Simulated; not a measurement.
KH₉O₅: O-17 NMR of the central transition

Cell: a computed structure from the Materials Project (it need not be an observed phase), taken as it stands.

Space group P2_1/c (No. 14); a = 7.1575, b = 11.2938, c = 7.1721 Å, β = 99.18°.

| site | Wyckoff | site symmetry | x | y | z |
| --- | --- | --- | --- | --- | --- |
| K | 4e | 1 | 0.5684 | 0.8391 | 0.6502 |
| H5 | 4e | 1 | 0.0341 | 0.9071 | 0.3788 |
| H9 | 4e | 1 | 0.0927 | 0.9077 | 0.6033 |
| H13 | 4e | 1 | 0.9219 | 0.7563 | 0.9879 |
| H17 | 4e | 1 | 0.8626 | 0.8800 | 0.0725 |
| H19 | 4e | 1 | 0.2379 | 0.9006 | 0.8963 |
| H21 | 4e | 1 | 0.3367 | 0.0547 | 0.7586 |
| H25 | 4e | 1 | 0.5430 | 0.1009 | 0.8378 |
| H29 | 4e | 1 | 0.9833 | 0.5346 | 0.3408 |
| H33 | 4e | 1 | 0.2375 | 0.7325 | 0.4665 |
| O41 | 4e | 1 | 0.0930 | 0.8557 | 0.4883 |
| O45 | 4e | 1 | 0.8195 | 0.8169 | 0.9765 |
| O49 | 4e | 1 | 0.4603 | 0.0718 | 0.7216 |
| O53 | 4e | 1 | 0.3235 | 0.8360 | 0.9581 |
| O57 | 4e | 1 | 0.0842 | 0.0012 | 0.7824 |

One atom of each set is listed.

Computed with an electronic-structure code: DFT, PBE, plane waves and PAW, scalar-relativistic, 420 eV cutoff, Γ-centred 3×2×3 k-points, Fermi–Dirac smearing 0.02 eV.

O-17 has I = 5/2 and Q = -25.58 mb (Pyykkö 2018); at 11.7 T its Larmor frequency is ν₀ = 67.6 MHz. Only the quadrupole interaction is simulated: positions count from each site's isotropic chemical shift, and J coupling is left out, as are shift anisotropy and dipolar coupling, which fast spinning averages.

Q: Give C_Q, η, the quadrupolar product P_Q = |C_Q|(1 + η²/3)^½, the second-order isotropic shift and the breadth of the pattern (fast magic-angle spinning) for each O site.

A: 

| site | first shell | C_Q (MHz) | η | P_Q (MHz) | δ_QIS (ppm) | breadth (kHz) |
| --- | --- | --- | --- | --- | --- | --- |
| O41 | 2 H at 1.01 Å, angle 104°; also 2 H at 1.76 Å | 6.88 | 0.77 | 7.54 | -74.7 | 11.5 |
| O45 | 2 H at 1.00 Å, angle 107°; also 2 K at 2.73–2.93 Å | 7.15 | 0.95 | 8.15 | -87.3 | 13.0 |
| O49 | 2 H at 0.98–1.00 Å, angle 106°; also 3 K at 2.81–3.17 Å | 8.25 | 0.89 | 9.27 | -113 | 17.1 |
| O53 | 2 H at 1.00–1.01 Å, angle 105°; also 1 H at 1.77 Å, 2 K at 2.85–3.03 Å | 7.44 | 0.83 | 8.25 | -89.5 | 13.6 |
| O57 | 1 H at 0.98 Å; also 5 H at 1.67–1.94 Å | -7.40 | 0.06 | 7.41 | -72.2 | 10.7 |

δ_QIS = −(ν_Q²/30ν₀²)[I(I+1) − 3/4](1 + η²/3) × 10⁶ ppm with ν_Q = 3|C_Q|/[2I(2I−1)]; it falls as 1/B₀² in ppm, and the breadth as 1/B₀ in kHz.

The broadest static pattern spans 57 kHz. The table holds for spinning faster than that; slower spinning leaves sidebands.

At O57 V_zz points along its bond to H (within 2°).

Run time: the run behind this (60 atoms in its input) needed 1.7 min of wall time on one thread of Arm Neoverse V2. Command: `dft run input.yaml --threads 1 --pin off --max-ram 2560MiB --backend cpu --events-out ev --progress --plain --runs-dir out`. The host was shared, and the program was a development build.
